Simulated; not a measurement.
## MgO: the effect of functional

Crystal: MgO.

```
CELL_PARAMETERS angstrom
2.95748 0.00000 0.00000
-1.47874 2.56125 0.00000
0.00000 0.00000 2.69743
ATOMIC_POSITIONS crystal
Mg 0.00000 0.00000 0.00000
O 0.33333 0.66667 0.50000
```

Measurements of this composition are mostly on another form, of space group No. 225.

The cell isn't the ideal one: volume scaled by 1.02.

Alike in all runs:

* Program: an electronic-structure code
* Task: single point
* Potentials or basis: all-electron LAPW, scalar-relativistic
* Basis error allowed: 0.001 eV/atom
* k mesh: 10 × 10 × 10
* Occupations: fermi-dirac, width 0.05 eV
* Spin: no spin polarisation

```csv
functional,cutoff,gap on the mesh (eV),pressure (GPa)
LDA,291 eV (chosen from the basis error),2.81,-11.5
PBEsol,290 eV (chosen from the basis error),?,?
r2SCAN,291 eV (chosen from the basis error),3.64,-7.8
```

**Question.** What does the run with functional PBEsol give?

**Answer.** gap on the mesh 2.79 eV; pressure -6.3 GPa.

A k mesh can miss the band edges.

Time and hardware: 3 timed runs behind this (inputs of 2 atoms) took 7.5 to 9.5 s of wall time each, on one thread of Intel Xeon Platinum 8488C (Sapphire Rapids). The hosts were shared with other jobs. The program was a development build.
